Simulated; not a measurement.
# LuN (Fm-3m): notebook

Aim: see how the results for LuN move with the level of theory and the settings. Levels: BLYP, PBE. Tasks: relaxation of cell and atoms, single point.

Program: an electronic-structure code. These are calculated values, not measurements. Logs are shortened: lines on timing, memory, paths and dates and some standing lists are left out, and cuts for length are marked.

## Step 1: The structure

The structure is cubic, space group Fm-3m (No. 225). Conventional cell: a = 4.766 Å, b = 4.766 Å, c = 4.766 Å, α = 90.00°, β = 90.00°, γ = 90.00°. Around Lu (site symmetry m-3m) lie 6 N at 2.38 Å. N (site symmetry m-3m) is surrounded by 6 Lu at 2.38 Å.

## Step 2: Relaxation of cell and atoms, BLYP

The input, input.yaml:

```yaml
crystal:
  lattice:
    - [0.0, 2.383, 2.383]
    - [2.383, 0.0, 2.383]
    - [2.383, 2.383, 0.0]
  atoms:
    - { symbol: Lu, position: [0.0, 0.0, 0.0] }
    - { symbol: "N", position: [0.5, 0.5, 0.5] }
hamiltonian:
  xc: blyp
  pseudopotentials: { kind: paw }
kpoints:
  mp_grid: { grid: [10, 10, 10] }
scf:
  occupations: { method: fermi_dirac, width: 0.05 }
output:
  forces: true
  stress: true
  eigenvalues: true
relax:
  f_tol: 0.01
  max_steps: 40
  cell: { stress_tol: 0.05 }
```

Potentials or basis: built-in PAW.

Run with:

```console
$ dft run input.yaml --threads 2 --pin off --max-ram 5632MiB --backend cpu --events-out ev --progress --plain --runs-dir out
```

Log:

```text
Warning: RAYON_NUM_THREADS=2 ignored (pool sized by the plan → 2); use --threads N
Engine: dft, x86_64-unknown-linux-gnu
Pseudopotentials: kind: paw
Pseudopotential: Lu, paw, valence charge 25, recommended cutoff 420 eV (normal), Lu.paw
Pseudopotential: N, paw, valence charge 5, recommended cutoff 420 eV (normal), N.paw
Functional definition: BLYP
  parameter beta = 0.0042
  parameter a = 0.04918
  parameter b = 0.132
  parameter c = 0.2533
  parameter d = 0.349
  exchange = b88_x(beta = beta)
  correlation = lyp_c(a = a, b = b, c = c, d = d)
Crystal: 2 atoms, lattice volume = 27.065 Å³
Basis set: ecut = 420 eV, 531 PW (Γ), exchange–correlation on 48×48×48 points (8 copies of the dense FFT grid, shifted against one another)
Bands: 19, of which v1, the nominal top of the filled ones, is band 15 counted from 1 (14 counted from 0)
Symmetry: 48 space group operations
Space group: Fm-3m (ITA 225), of the structure as read, at distance tolerance 3.0e-5 Å
k-points: 47 of 1000
Non-local potential: Lu, projectors of the file, l = 0: 3, l = 1: 2, l = 2: 2, l = 3: 3
Non-local potential: N, projectors of the file, l = 0: 2, l = 1: 2, l = 2: 1
PAW form: soft (Blöchl's): semilocal exchange-correlation on the pseudo side does not see the compensation charge
PAW frozen core: Lu, regenerated for the run's functional, and the local potential with it (the file was generated under x = pbe(κ = 0.804, μ = 0.2195149727645171), c = pbe(β = 0.06672455060314922))
PAW frozen core: N, regenerated for the run's functional, and the local potential with it (the file was generated under x = pbe(κ = 0.804, μ = 0.2195149727645171), c = pbe(β = 0.06672455060314922))
PAW one-centre angular grid: Lu, 590 points (default); XC on 64 Gauss nodes
PAW one-centre angular grid: N, 110 points (default); XC on 64 Gauss nodes
Initial density: superposition of atomic densities (neutral atoms: chi_scale 0, normalization atom), corrected by the library's trained network
Initial wavefunctions: pseudopotential atomic-orbital guess
Functional: x = b88, c = lyp
SCF iter   1: F=—  HF=-15144.986026 eV  |F-HF|=—  |Δ(HF+E_count)|=         —  Δρ=2.53e-2  dr2=1.86e-1  ethr=1.77e-3  ⟨swp⟩=5.2  Hψ=5077  notcnv=0
preconditioner: auto → none  [insulator: Δε(μ)=0.371 eV  Ē_g=14.427 eV  σ=0.050 eV  W_gap=0.95  n_scr=14 (ndim 8)  ℏωp=37.8 eV  f_vac=0.000  D(μ)=0.01/eV (n_scr^D=0)  ε∞_Penn≈7.9]
SCF iter   2: F=—  HF=-15144.942655 eV  |F-HF|=—  |Δ(HF+E_count)|=   4.34e-2  Δρ=3.16e-3  dr2=2.78e-3  ethr=6.19e-4  ⟨swp⟩=3.0  Hψ=2251  notcnv=0
SCF iter   3: F=—  HF=-15144.942346 eV  |F-HF|=—  |Δ(HF+E_count)|=   3.08e-4  Δρ=1.59e-3  dr2=4.38e-4  ethr=9.27e-6  ⟨swp⟩=3.0  Hψ=2149  notcnv=0
SCF iter   4: F=—  HF=-15144.941955 eV  |F-HF|=—  |Δ(HF+E_count)|=   3.92e-4  Δρ=6.90e-4  dr2=9.41e-5  ethr=1.46e-6  ⟨swp⟩=3.0  Hψ=2006  notcnv=0
SCF iter   5: F=—  HF=-15144.942037 eV  |F-HF|=—  |Δ(HF+E_count)|=   8.22e-5  Δρ=1.04e-4  dr2=2.35e-6  ethr=3.14e-7  ⟨swp⟩=2.0  Hψ=1755  notcnv=0
SCF iter   6: F=-15144.942037 eV  HF=-15144.942036 eV  |F-HF|=4.52e-8  |Δ(HF+E_count)|=   3.02e-7  Δρ=1.56e-5  dr2=2.14e-8  ethr=3.33e-10  ⟨swp⟩=7.8  Hψ=6789  notcnv=0
[... 72 lines left out ...]
iter 5 did not close the SCF: its close was put off for the readings that it lacked (scf_convergence_deferred on its scf_iter line)
SCF iter   5: F=-15144.955727 eV  HF=-15144.955727 eV  |F-HF|=5.46e-12  |Δ(HF+E_count)|=  1.09e-11  Δρ=1.45e-7  dr2=1.37e-12  ethr=1.00e-12  ⟨swp⟩=2.3  Hψ=1224  notcnv=0
SCF iter   6: F=-15144.955727 eV  HF=-15144.955727 eV  |F-HF|=3.64e-12  |Δ(HF+E_count)|=  9.09e-12  Δρ=4.53e-8  dr2=2.90e-13  ethr=1.00e-12  ⟨swp⟩=7.2  Hψ=5997  notcnv=0
SCF 7 converged in 6 iterations: F = -15144.955727 eV  dr2 = 2.90e-13
relax step   7: F+E_penalty+E_count = -15144.95572727 eV  Δ(F+E_penalty+E_count) = -1.580e-5 eV  max|allowed force component| = 4.026e-30 eV/Å  Δτ_max = 0.0000 Å  P = +0.003 GPa  Ω = 27.910 Å³  stress off target by 2.79e-3 GPa  SCF on the basis re-selected at this cell (its energy is not comparable with the rows above)  (6 SCF iters)
basis re-selected at this cell: Δ(F+E_penalty+E_count) = -1.580e-5 eV, ΔP = +0.001 GPa vs the last step (what re-selecting the basis moved, of the pressure what is left beyond the Pulay correction that the steps carried, after the strain that the cell walked since its last selection, with what the two solves' SCF thresholds leave and, on support functions, any second-order correction that the steps lacked; it is no measure of the basis error at this ecutwfc). This SCF's stress stands 2.79e-3 GPa from its target on what of the cell is left free (relax.cell.stress_tol is 5.00e-2 GPa) and its largest allowed force component is 4.03e-30 eV/Å (relax.f_tol is 1.00e-2 eV/Å): within both
SCF converged after 6 iterations
Free energy (F): -15144.955727 eV
Harris-Foulkes:  -15144.955727 eV  (|F-HF|=3.64e-12)
Internal energy: -15144.955422 eV  (E = F + TS)
E sigma→0 (E₀):  -15144.955575 eV
Entropy (-TS):   -0.000305 eV (-0.152 meV/atom)
Fermi energy:    16.604197 eV
--- Per-component energies (eV) ---
  E_band       = 143.680618
  E_kinetic    = 551.719322
  E_local      = -6256.178633  (includes V_loc(G=0)·N_el)
  E_nonlocal   = 617.358078
  E_hartree    = 2612.845383
  E_xc         = -277.019818
  E_vxc        = -332.495335  (∫ρ·V_xc dr)
  E_paw        = -7530.238060  (= ΣΔE_a)
  E_vpaw       = 337.586250  (= ΣTr[D̂ρ^β])
  E_aug_tail   = 0.000148  (compensation charges beyond the density's cutoff)
  E_ewald      = -4863.479195
  E_core_change = 0.037352  (= ΣΔE_core)
  E_smearing   = -0.000305  (= −TS)
  E_closure    = 0.000000  (closes the sum)
  Σ components = -15144.955727   (vs F -15144.955727, Δ=0.00e0)
--- Forces (eV/Å), atoms counted from 1 ---
  atom   1  Lu    -0.00000000    -0.00000000     0.00000000
  atom   2  N      0.00000000    -0.00000000     0.00000000
  max |Σ_I F_I| component: 7.72e-30 eV/Å
--- Stress (GPa, compression-positive) ---
        0.002793      -0.000000      -0.000000
       -0.000000       0.002793      -0.000000
       -0.000000      -0.000000       0.002793
  P = ⅓ Tr σ = 0.0028 GPa (0.028 kbar)
--- Band table (eV; the first three rows and the last of 47) ---
  k-point 0: bands = ["-38.3398", "-8.8194", "-8.8194", "-8.8194", "2.7631", "12.7608", "12.7608", "12.7608", "12.9053", "13.0631", "13.0631", "13.0631", "16.5256", "16.5256", "16.5256", "19.6934", "19.6934", "19.6934", "19.8648"]
  k-point 1: bands = ["-38.3361", "-8.8939", "-8.8256", "-8.8256", "2.9278", "12.7321", "12.7723", "12.7723", "12.9111", "13.0528", "13.0528", "13.0635", "15.8019", "16.1576", "16.1576", "19.7671", "19.9624", "19.9624", "20.5845"]
  k-point 2: bands = ["-38.3264", "-9.0824", "-8.8417", "-8.8417", "3.3660", "12.6287", "12.8093", "12.8093", "12.9269", "13.0280", "13.0280", "13.0644", "14.5339", "15.4036", "15.4036", "20.0179", "20.6663", "20.6663", "21.9504"]
  k-point 46: bands = ["-38.2881", "-9.2819", "-9.1720", "-9.0753", "3.9599", "12.7480", "12.9074", "12.9574", "13.0075", "13.0110", "13.0188", "13.0527", "14.2396", "14.2863", "14.5647", "19.6711", "21.7458", "24.1644", "24.8225"]
--- Relaxed structure (5 steps of the walk, 5 accepted, 2 SCFs on fresh bases) ---
  F+E_penalty+E_count = -15144.95572727 eV   max|allowed force component| = 4.026e-30 eV/Å   (the final SCF, on the basis selected at the relaxed cell)
  cell:  # Å, volume = 27.9096 Å³
    - [-1.5540884700331544e-33, 2.407545730660984, 2.407545730660984]
    - [2.407545730660984, -3.617714143355869e-33, 2.407545730660984]
    - [2.407545730660984, 2.407545730660984, 1.7579033513489788e-33]
  atoms:
    - { symbol: Lu, position: [-1.0775940379841299e-33, 1.4547519512786039e-33, 6.465564227904304e-34] }
    - { symbol: N, position: [0.5, 0.5, 0.5] }
```

It took 5.3 s on 2 threads of Intel Xeon Platinum 8488C (Sapphire Rapids), shared host; peak memory 0.39 GiB.

Results:

```yaml
Free_energy: -15144.9557 eV
Relaxed_volume: 13.95 Å³/atom
Relaxed_cell: a = 3.405 Å, b = 3.405 Å, c = 3.405 Å, α = 60.00°, β = 60.00°, γ = 60.00°
Space_group_after_relaxing_to_0.05_Å: Fm-3m (No. 225)
Energy_gained_by_relaxing: 6.8 meV/atom
Ionic_steps: 7
Pressure_after_relaxing: 0.0 GPa
Band_gap_on_the_k_mesh: 0.16 eV, indirect (least direct gap 0.80 eV)
```

Step by step:
| step | energy change (eV) | largest force (eV/Å) | volume (Å³) |
| --- | --- | --- | --- |
| 1 | 0.0000 | 0.0000 | 27.06 |
| 2 | -0.0034 | 0.0000 | 28.48 |
| 3 | -0.0111 | 0.0000 | 27.91 |
| 4 | -0.0112 | 0.0000 | 27.89 |
| 5 | -0.0137 | 0.0000 | 27.89 |
| 6 | -0.0137 | 0.0000 | 27.91 |
| 7 | -0.0137 | 0.0000 | 27.91 |

Final structure:
```
CELL_PARAMETERS angstrom
0.00000 2.40755 2.40755
2.40755 0.00000 2.40755
2.40755 2.40755 0.00000
ATOMIC_POSITIONS crystal
Lu 0.00000 0.00000 0.00000
N 0.50000 0.50000 0.50000
```

Levels at points of the mesh, in eV from the valence-band top:
```tsv
k point	band 13	band 14	band 15	band 16	band 17	band 18
(0.00, 0.00, 0.00)	0.00	0.00	0.00	3.17	3.17	3.17
(0.00, 0.00, -0.50)	-3.46	-2.61	-2.61	5.80	6.59	6.59
(0.00, -0.50, -0.50)	-2.29	-0.65	-0.65	0.16	7.15	7.22
```

Caveat: the plane-wave basis is chosen anew once the cell has moved, so the energies of steps on either side of that aren't comparable; the pressure holds a Pulay correction of +0.4 GPa for the finite cutoff; spin-orbit coupling is left out, which moves the levels of the heavy elements; the PAW data sets come from PBE, with cores solved anew for the run's functional, which leaves a small shift of forces and pressure. Zero-point motion and thermal expansion aren't in these numbers.

## Step 3: Single point, PBE

The input, input.yaml:

```yaml
crystal:
  lattice:
    - [0.0, 2.383, 2.383]
    - [2.383, 0.0, 2.383]
    - [2.383, 2.383, 0.0]
  atoms:
    - { symbol: Lu, position: [0.0, 0.0, 0.0] }
    - { symbol: "N", position: [0.5, 0.5, 0.5] }
hamiltonian:
  xc: pbe
  pseudopotentials: { kind: paw }
kpoints:
  mp_grid: { grid: [10, 10, 10] }
scf:
  occupations: { method: gaussian, width: 0.012 }
output:
  forces: true
  stress: true
  eigenvalues: true
  write_density: true
  write_potential: true
  elf: true
  volumetric_format: npy
```

Potentials or basis: built-in PAW.

Run with:

```console
$ dft run input.yaml --threads 2 --pin off --max-ram 5632MiB --backend cpu --events-out ev --progress --plain --runs-dir out
```

Run time: 0.99 s. Hardware: 2 threads of Intel Xeon Platinum 8488C (Sapphire Rapids), shared host; peak memory 0.38 GiB.

The run converged. Its results:

* Free energy: -15119.9498 eV
* Pressure: -0.5 GPa

Levels at points of the mesh, in eV from the Fermi level:
| k point | band 12 | band 13 | band 14 | band 15 | band 16 | band 17 | band 18 | band 19 |
| --- | --- | --- | --- | --- | --- | --- | --- | --- |
| (0.00, 0.00, 0.00) | -3.23 | 0.04 | 0.04 | 0.04 | 3.23 | 3.23 | 3.23 | 3.36 |
| (0.00, 0.00, -0.50) | -3.23 | -3.23 | -2.72 | -2.72 | 5.97 | 6.66 | 6.90 | 6.90 |
| (0.00, -0.50, -0.50) | -3.28 | -2.38 | -0.62 | -0.62 | -0.04 | 7.47 | 7.55 | 8.75 |

Caveat: the pressure holds a Pulay correction of +0.4 GPa for the finite cutoff.
